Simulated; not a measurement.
# Computed properties of LaSb

```
La Sb
1.0
     0.00000    3.28119    3.28119
     3.28119    0.00000    3.28119
     3.28119    3.28119    0.00000
La Sb
1 1
Direct
  0.00000 0.00000 0.00000
  0.50000 0.50000 0.50000
```

Atoms are numbered in the order listed.

Structure from Materials Project entry mp-1065 (possibly hypothetical), not relaxed further.

No spin–orbit coupling, which matters for the heavy atoms here.

Methods: DFT, r2SCAN, all-electron LAPW, scalar-relativistic; DFT, r2SCAN, PAW with the program's default frozen-core files, scalar-relativistic.

For LAPW: a Γ-centred 9×9×9 k mesh, Fermi–Dirac smearing of 0.05 eV, basis error target 0.25 meV/atom, no spin polarisation. PAW takes a cutoff of 500 eV at this cell (files made with PBE, cores remade for this functional). The runs share mesh, smearing and spin set-up. Values come from LAPW unless marked.

```yaml
Band_gap: none at this level of theory (metallic, semimetallic, or a small gap that the functional closes)
Density_of_states_at_the_Fermi_level_0.2_eV_bin: 0.03 states/eV per cell
Löwdin_charges_with_0.03_e_of_the_cell_spilling_out_of_the_atomic_basis_so_their_sizes_and_signs_hang_on_that_basis: La1 0.51, Sb2 -0.48 e
Bader_charges_from_the_PAW_run: La1 +1.62, Sb2 -1.62 e
Volume_per_atom: 35.33 Å³
Pressure_at_this_cell: 0.04 GPa
```

Run times: of two timed runs behind this (inputs of 2 atoms), the shorter took 24 s of wall time and the longer 63 s, on one thread of Arm Neoverse V1. Launch command: `dft run input.yaml --threads 1 --pin off --max-ram 2048MiB --backend cpu --events-out ev --progress --plain --runs-dir out`. The hosts were shared, so the times are rough. The program was a development build.
